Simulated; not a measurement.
A crystal relaxed with r2SCAN in a PAW code has space group I4/mmm (No. 139) and a = 4.203 Å, c = 21.853 Å.

```tsv
atom	site	x	y	z
Ba	2a	0.0000	0.0000	0.0000
Ba	4e	0.5000	0.5000	0.3140
Xx	4e	0.5000	0.5000	0.0973
O	8g	0.5000	0.0000	0.0962
O	2b	0.5000	0.5000	0.0000
O	4e	0.5000	0.5000	0.1930
```

The r2SCAN gap is indirect, 3.72 eV (X to Γ), below the direct gap of 3.83 eV at Γ. The HSE06 gap is indirect, 4.69 eV (X to Γ), below the direct gap of 4.85 eV at Γ. The PBE gap is indirect, 3.22 eV (X to Γ), below the direct gap of 3.32 eV at Γ. Meshes: r2SCAN 8×8×8, HSE06 6×6×6, PBE 8×8×8.

Task: Which element is Xx?
A. Zr
B. Sn
C. Hf
D. Ti

Result: A. Xx is Zr: Ba3Zr2O7 (I4/mmm) from a database of computed structures. Around Ba lie 12 O at 2.97 Å; around Ba lie 9 O at 2.64–2.98 Å; around Zr lie 6 O at 2.09–2.13 Å; around O lie 2 Zr at 2.10 Å and 4 Ba at 2.88–2.97 Å; around O lie 2 Zr at 2.13 Å and 4 Ba at 2.97 Å; around O lie 1 Zr at 2.09 Å and 5 Ba at 2.64–2.98 Å.

The values are computed, spin-unpolarised, and not measurements.

Spin-orbit coupling is left out.

Timing: 6 timed runs behind this (inputs of 12 atoms) took 16 s to 7.3 min of wall time each (median 36 s), on one NVIDIA H100 GPU, with 2 threads of AMD EPYC 7R13 (Zen 3). The hosts were shared with other jobs. The program was a development build.
